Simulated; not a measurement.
# LiYTl$_{2}$Cl$_{6}$ (Fm-3m), zone-centre modes

Computed with an electronic-structure code, DFT PBE, scalar-relativistic, plane waves, PAW. Settings: plane waves to 420 eV, k-mesh 4×4×4 (Γ-centred), Gaussian smearing 0.05 eV. Spin–orbit coupling is left out, which can shift energies with elements as heavy as these. No spin polarisation.

The undisturbed cell (relaxed at this level; it needn't be the usual structure):

```
Li Y Tl Cl
1.0
     0.00000    5.19338    5.19338
     5.19338    0.00000    5.19338
     5.19338    5.19338    0.00000
Li Y Tl Cl
1 1 2 6
Direct
  0.50000 0.50000 0.50000
  0.00000 0.00000 0.00000
  0.25000 0.25000 0.25000
  0.75000 0.75000 0.75000
  0.74715 0.25285 0.74715
  0.74715 0.74715 0.25285
  0.74715 0.25285 0.25285
  0.25285 0.74715 0.25285
  0.25285 0.25285 0.74715
  0.25285 0.74715 0.74715
```

Harmonic modes by finite displacements of 0.02 Å, without the LO–TO term.

**Question.** At this geometry, is the structure stable against these modes?

**Answer.** No: 9 modes are unstable, the strongest at 53i cm⁻¹.

**Question.** List the wavenumbers in cm⁻¹.

**Answer.** 53i, 53i, 53i, 28i, 28i, 28i, 14i, 14i, 14i, 0, 0, 0, 63, 63, 63, 109, 109, 109, 118, 118, 118, 202, 202, 202, 208, 208, 260, 260, 260, 285.

Cost: 1 run of about 1.4 core-minutes, on Intel Xeon Platinum 8259CL (Skylake/Cascade Lake) (shared hosts).